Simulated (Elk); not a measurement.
## CdSe and the effect of the functional

It takes space group P6_3mc (No. 186, hexagonal). Conventional cell: a = 4.300 Å, b = 4.300 Å, c = 7.020 Å, α = 90.00°, β = 90.00°, γ = 120.00°. Around Cd (site symmetry 3m) lie 4 Se at 2.61 to 2.70 Å. Se (site symmetry 3m) has 4 Cd at 2.61 to 2.70 Å as nearest neighbours.

Kept alike: task band structure; k mesh 7 × 7 × 4; occupations fermi-dirac, width 0.05 eV; no spin polarisation. Program: Elk, all-electron APW+lo. The mesh is that of the run's cell of 4 atoms. No spin-orbit coupling.

| run | band gap (eV) |
| --- | --- |
| A | 2.138 |
| B | 0.427 |
| C | 0.571 |

Spin-orbit coupling, left out here, moves the band edges of heavy atoms and can close or invert small gaps. Gaps are the smaller of the mesh's and the band path's.

The runs differ in the functional alone: LDA; PBEsol; TB-mBJ. Which run is which?

Run A is TB-mBJ; run B is LDA; run C is PBEsol. The band gap runs from 0.427 (LDA) to 2.138 eV (TB-mBJ). Measured: 1.841 eV at 2 K (a printed reference work); nearest TB-mBJ, 0.297 eV off. The runs are for a static lattice.

Wall-clock times with 4 atoms in the input: PBEsol band structure, 87 s; LDA band structure, 90 s; TB-mBJ band structure, 7.4 min. They ran on 4 threads of Arm Neoverse V2. Launch command: `OMP_NUM_THREADS=4 elk`. This isn't a like-for-like benchmark. The hosts were shared, so the times are rough.
